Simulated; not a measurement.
Take a crystal in which Br has been replaced by F on all its sites, with the cell rescaled by a rough guess (in some cases also distorted within its space group) and nothing relaxed:

```
CELL_PARAMETERS angstrom
0.00000 2.16740 2.28460
2.11381 0.00000 2.28460
2.11381 2.16740 0.00000
ATOMIC_POSITIONS crystal
H 0.00000 0.00000 0.00000
F 0.50000 0.50000 0.50000
```

Method: DFT PBE, scalar-relativistic, plane waves, PAW.

Plane waves to 420 eV, a k mesh through Γ of 14×14×14 on the computed 2-atom cell and Gaussian smearing (0.02 eV); no spin polarisation.

Q: Will this cell want to expand or contract, and how hard?

A: The pressure is -21.9 GPa (positive in compression), so the cell would contract.

Q: Is it a metal on this mesh?

A: No: the gap is 0.50 eV, the least direct gap 0.50 eV.

Q: What is its energy against the elements in their standard states?

A: +0.327 eV/atom at this unrelaxed geometry, with the elements in the same functional.

Run times: 3 timed runs behind this (inputs of 2 atoms) took 3.8 to 12 s of wall time each, on one thread (processor not recorded). For example: PBE single point, 12 s. The program was a development build.
